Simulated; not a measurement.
Runs of the program on AlAs. It takes space group F-43m (No. 216, cubic). The conventional cell has a = 5.661 Å, b = 5.661 Å, c = 5.661 Å, α = 90.00°, β = 90.00°, γ = 90.00°. Around As (site symmetry -43m) lie 4 Al at 2.45 Å. Al (site symmetry -43m) has 4 As at 2.45 Å as nearest neighbours.

| task | level | cell | cutoff (eV) | smearing | gap on the mesh (eV) | pressure (GPa) | relaxed volume (Å³/atom) |
| --- | --- | --- | --- | --- | --- | --- | --- |
| single point | PBE | as given | 257 | gaussian 0.028 eV | 1.44 | 2.6 | - |
| relaxation of cell and atoms | PBE | relaxed | - | fermi-dirac 0.05 eV | 1.50 | 0.0 | (a) |
| single point | PBE | as given | 257 | gaussian 0.024 eV | 1.44 | 2.6 | - |
| relaxation of cell and atoms | BLYP+D3(BJ) | relaxed | - | fermi-dirac 0.05 eV | 1.68 | 0.0 | 22.42 |
| relaxation of cell and atoms | BLYP | relaxed | - | fermi-dirac 0.05 eV | 1.50 | 0.0 | 24.34 |
| single point | PBE | as given | 257 | gaussian 0.019 eV | 1.44 | 2.6 | - |

Alike in all rows: potentials or basis all-electron LAPW, scalar-relativistic; no spin polarisation; k mesh 8 × 8 × 8; basis error allowed 0.001 eV/atom.

Estimate the missing entries.

(a) 23.49.

A k mesh can miss the band edges, and the runs leave out spin-orbit coupling on As.

Wall time of the runs with 2 atoms in the input: PBE single point (3 runs), 9.6 to 11 s each; PBE cell relaxation, 25 s; BLYP+D3(BJ) cell relaxation, 26 s; BLYP cell relaxation, 35 s. They ran on one thread of Intel Xeon Platinum 8259CL (Skylake/Cascade Lake). This isn't a like-for-like benchmark. The hosts were shared, and the program was a development build.
